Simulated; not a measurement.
**Mechanical response of SnP (I4mm)**

```
CELL_PARAMETERS angstrom
-1.91081 1.91081 2.96694
1.91081 -1.91081 2.96694
1.91081 1.91081 -2.96694
ATOMIC_POSITIONS crystal
Sn 0.99403 0.99403 0.00000
P 0.43397 0.43397 0.00000
```

Conventional cell: a = 3.822 Å, b = 3.822 Å, c = 5.934 Å, α = 90.00°, β = 90.00°, γ = 90.00°. Sn (atom 1) is surrounded by 5 P at 2.61 to 2.73 Å. P (atom 2) has 5 Sn at 2.61 to 2.73 Å as nearest neighbours.

Level of theory, where no other is named: PBEsol, PAW on the program's default frozen-core files (fitted under PBE), scalar-relativistic. k mesh 18×18×18, strains of ±0.005, Fermi-Dirac smearing of 0.080 eV, cutoff 420 eV. The cell was relaxed by PAW under this functional.

The cell is tetragonal and carries a residual pressure of 0.00 GPa at this level. Each strain component that symmetry leaves independent is applied at ±0.005 and ±0.01, the ions relax wherever a strain frees them, and the stress (tension positive, GPa) is read. Shears are engineering strains, γ = 2ε.

```json
{"strain": "xx", "size": "-0.01", "σxx": "-1.7454", "σyy": "-0.6554", "σzz": "-0.3193", "σyz": "0.0000", "σxz": "0.0000", "σxy": "0.0000"}
{"strain": "xx", "size": "-0.005", "σxx": "-0.8576", "σyy": "-0.3173", "σzz": "-0.1601", "σyz": "0.0000", "σxz": "0.0000", "σxy": "0.0000"}
{"strain": "xx", "size": "+0.005", "σxx": "0.8355", "σyy": "0.3068", "σzz": "0.1617", "σyz": "0.0000", "σxz": "0.0000", "σxy": "0.0000"}
{"strain": "xx", "size": "+0.01", "σxx": "1.6381", "σyy": "0.5952", "σzz": "0.3274", "σyz": "0.0000", "σxz": "0.0000", "σxy": "0.0000"}
{"strain": "zz", "size": "-0.01", "σxx": "-0.3519", "σyy": "-0.3519", "σzz": "-0.7263", "σyz": "0.0000", "σxz": "0.0000", "σxy": "0.0000"}
{"strain": "zz", "size": "-0.005", "σxx": "-0.1650", "σyy": "-0.1650", "σzz": "-0.3733", "σyz": "0.0000", "σxz": "0.0000", "σxy": "0.0000"}
{"strain": "zz", "size": "+0.005", "σxx": "0.1575", "σyy": "0.1575", "σzz": "0.3799", "σyz": "0.0000", "σxz": "0.0000", "σxy": "0.0000"}
{"strain": "zz", "size": "+0.01", "σxx": "0.3014", "σyy": "0.3014", "σzz": "0.7587", "σyz": "0.0000", "σxz": "0.0000", "σxy": "0.0000"}
{"strain": "yz", "size": "-0.01", "σxx": "-0.0052", "σyy": "0.0035", "σzz": "-0.0014", "σyz": "-0.2720", "σxz": "0.0000", "σxy": "0.0000"}
{"strain": "yz", "size": "-0.005", "σxx": "0.0010", "σyy": "0.0032", "σzz": "-0.0006", "σyz": "-0.1362", "σxz": "0.0000", "σxy": "0.0000"}
{"strain": "yz", "size": "+0.005", "σxx": "0.0010", "σyy": "0.0032", "σzz": "-0.0004", "σyz": "0.1362", "σxz": "0.0000", "σxy": "0.0000"}
{"strain": "yz", "size": "+0.01", "σxx": "-0.0052", "σyy": "0.0035", "σzz": "-0.0013", "σyz": "0.2720", "σxz": "0.0000", "σxy": "0.0000"}
{"strain": "xy", "size": "-0.01", "σxx": "-0.0206", "σyy": "-0.0206", "σzz": "-0.0102", "σyz": "0.0000", "σxz": "0.0000", "σxy": "-0.8037"}
{"strain": "xy", "size": "-0.005", "σxx": "-0.0028", "σyy": "-0.0028", "σzz": "-0.0027", "σyz": "0.0000", "σxz": "0.0000", "σxy": "-0.4042"}
{"strain": "xy", "size": "+0.005", "σxx": "-0.0028", "σyy": "-0.0028", "σzz": "-0.0029", "σyz": "0.0000", "σxz": "0.0000", "σxy": "0.4042"}
{"strain": "xy", "size": "+0.01", "σxx": "-0.0206", "σyy": "-0.0206", "σzz": "-0.0102", "σyz": "0.0000", "σxz": "0.0000", "σxy": "0.8037"}
```

The slope is [8(σ(+δ) − σ(−δ)) − (σ(+2δ) − σ(−2δ))]/(12δ), and the program imposes the crystal's symmetry on the matrix.

Q: What are the independent elastic constants?

A: C11 = 169.4, C12 = 62.4, C13 = 32.1, C33 = 75.7, C44 = 27.3, C66 = 81.0 GPa.

Q: Is the crystal stable against homogeneous strain?

A: The least eigenvalue of the 6×6 matrix is 27.3 GPa, so yes.

Q: What moduli does a random aggregate of grains have?

A: Voigt and Reuss bounds: B from 60.8 to 74.2 and G from 37.5 to 46.3 GPa; their means are B = 67.5 and G = 41.9 GPa. Then E = 9BG/(3B + G) = 104.2 GPa, ν = (3B − 2G)/(6B + 2G) = 0.243 and B/G = 1.61, on the brittle side of Pugh's 1.75 (a rule of thumb).

Q: With the density of 5.736 g/cm³, how fast does sound travel, and what Debye temperature follows?

A: 

```csv
direction,slow (m/s),middle (m/s),fast (m/s)
x,2180,3757,5434
y,2180,3757,5434
z,2180,2180,3632
```

The mean of v⁻³ over directions and branches gives v_m = 2885 m/s and θ_D = (ħ/k_B) v_m (6π²n)^(1/3) = 308 K, n being atoms per volume. Young's modulus spans 66 to 181 GPa over directions, and the universal anisotropy index is 1.39.

Known limits: frozen-core PAW files fitted under PBE, their cores solved anew for the functional of the run; responses of metals move with mesh and smearing; elastic stability says nothing of phonons or of other phases.

The PBEsol elastic-constant run behind this (2 atoms in its input) took 69 min on one thread of AMD EPYC 7R43 (Zen 3), with a peak memory of 1.4 GiB. The command was `dft run input.yaml --threads 1 --pin off --max-ram 2048MiB --backend cpu --events-out ev --progress --plain --runs-dir out`. The host was shared with other jobs. The program was a development build.
